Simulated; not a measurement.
Point defect: Te on a Si site in Si

All numbers below come from an electronic-structure code, DFT PBE, scalar-relativistic, plane waves, PAW. Run with 420 eV cutoff, 2×2×2 k-mesh, Gaussian smearing of 0.01 eV, collinear spin in charge +1 alone.

Host crystal, relaxed:

```xyz
2
Lattice="0.0000 2.7350 2.7350 2.7350 0.0000 2.7350 2.7350 2.7350 0.0000" Properties=species:S:1:pos:R:3 pbc="T T T"
Si    4.1026    4.1026    4.1026
Si    2.7350    2.7350    2.7350
```

Supercell of 16 atoms, rows in host cell vectors: 0 -2 2; 0 0 2; -2 0 2. Atoms relax at the host's cell from a start displaced at random by 0.06 Å near the defect, so other minima may exist. The cell is small, so energies carry finite-size errors of tenths of an eV. The host's Kohn–Sham gap is 0.61 eV. Atoms are taken from and returned to the elements' standard states. Charged cells are corrected for image charges with the computed static dielectric tensor (mean 13.0) and aligned with the host's potential at far atoms (alignment terms reach 1.27 eV). No band-filling term is added, and the Fermi level counts from the host's valence band top.

Spin-orbit coupling is left out, which matters for the bands and energies of heavy elements. Starting moments were lost in some runs.

Defect: Te on a Si site set at (0.750, 0.750, 0.750) of the host cell. In charge +1 some atom moved by up to 0.5 Å, so the relaxed defect can differ in kind from the start. Before relaxation its nearest neighbours are 4 Si at 2.37 Å.

```json
{"charge": "+2", "E_f at the valence band top (eV)": "1.27", "over the neutral state (eV)": "-0.03", "moment (μB)": "0.00", "largest move (Å)": "0.27", "atoms near the site": "3 Si at 2.60 Å, 1 Si at 2.61 Å"}
{"charge": "+1", "E_f at the valence band top (eV)": "0.83", "over the neutral state (eV)": "-0.47", "moment (μB)": "0.00", "largest move (Å)": "0.54", "atoms near the site": "3 Si at 2.64 Å, 1 Si at 2.69 Å"}
{"charge": "0", "E_f at the valence band top (eV)": "1.30", "over the neutral state (eV)": "0.00", "moment (μB)": "0.00", "largest move (Å)": "0.30", "atoms near the site": "4 Si at 2.66 Å"}
```

Among the charges computed the stable one is +1 at the valence band top, changing to 0 at 0.47 eV. In charge +2 the extra carrier would gain by moving to a band edge of the host, so it isn't bound in the gap. In charge +1, 0 the cell has partly filled bands: a level of the defect may be part filled, the carrier may sit in the host's bands, or levels may cross between the k points, so transitions that involve it are doubtful.

Cost: 4 runs of about 6.1 core-minutes in all, on Intel Xeon Processor @ 2.10GHz (Emerald Rapids) (shared hosts).